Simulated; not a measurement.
# NaPN2: the cost of one run

Method: reference: DFT PBE, plane waves, PAW, scalar-relativistic, no spin polarisation.

1 further run of the same task is left out (set aside as unsound or not needed).

## Step 1: The structure to begin with

The structure is tetragonal, space group I-42d (No. 122). The conventional cell has a = 4.943 Å, b = 4.943 Å, c = 6.936 Å, α = 90.00°, β = 90.00°, γ = 90.00°. Na (site symmetry -4) has 4 N at 2.39 Å as nearest neighbours. N (site symmetry 2) has 2 P at 1.63 Å as nearest neighbours. Around P (site symmetry -4) lie 4 N at 1.63 Å.

Structure file:

```cif
data_structure
_symmetry_space_group_name_H-M 'I-42d'
_symmetry_Int_Tables_number 122
_cell_length_a 4.9433
_cell_length_b 4.9433
_cell_length_c 6.9356
_cell_angle_alpha 90.000
_cell_angle_beta 90.000
_cell_angle_gamma 90.000
_cell_volume 169.48
loop_
_atom_site_label
_atom_site_type_symbol
_atom_site_symmetry_multiplicity
_atom_site_Wyckoff_symbol
_atom_site_fract_x
_atom_site_fract_y
_atom_site_fract_z
_atom_site_occupancy
Na1 Na 4 b 0.00000 0.00000 0.50000 1
N1 N 8 d 0.12390 0.25000 0.12500 1
P1 P 4 a 0.00000 0.00000 0.00000 1
```

## Step 2: Reference

Contents of input.yaml:

```yaml
crystal:
  lattice:
    - [-2.471645, 2.471645, 3.467789]
    - [2.471645, -2.471645, 3.467789]
    - [2.471645, 2.471645, -3.467789]
  atoms:
    - { symbol: Na, position: [0.5, 0.5, 0.0] }
    - { symbol: Na, position: [0.25, 0.75, 0.5] }
    - { symbol: "N", position: [0.375, 0.2489, 0.3739] }
    - { symbol: "N", position: [0.7511, 0.125, 0.1261] }
    - { symbol: "N", position: [0.875, 0.0011, 0.6261] }
    - { symbol: "N", position: [0.9989, 0.625, 0.8739] }
    - { symbol: P, position: [0.0, 0.0, 0.0] }
    - { symbol: P, position: [0.75, 0.25, 0.5] }
  symmetry: { tolerance: 0.0003 }
kpoints:
  mp_grid: { grid: [5, 5, 5], shift: [0, 0, 0] }
magnetization:
  spin_polarized: false
scf:
  occupations: { method: fermi_dirac }
hamiltonian:
  pseudopotentials: { kind: paw }
  xc: pbe
basis:
  ecutwfc: 420
output:
  forces: true
  stress: true
  eigenvalues: true
```

On the command line:

```bash
dft run input.yaml --threads 1 --pin off --max-ram 2560MiB --backend cpu --events-out ev --progress --plain --runs-dir out
```

What time and memory should one allow on 1 thread of Arm Neoverse V1, shared host?

About 5.2 s, with a peak of 0.31 GiB.
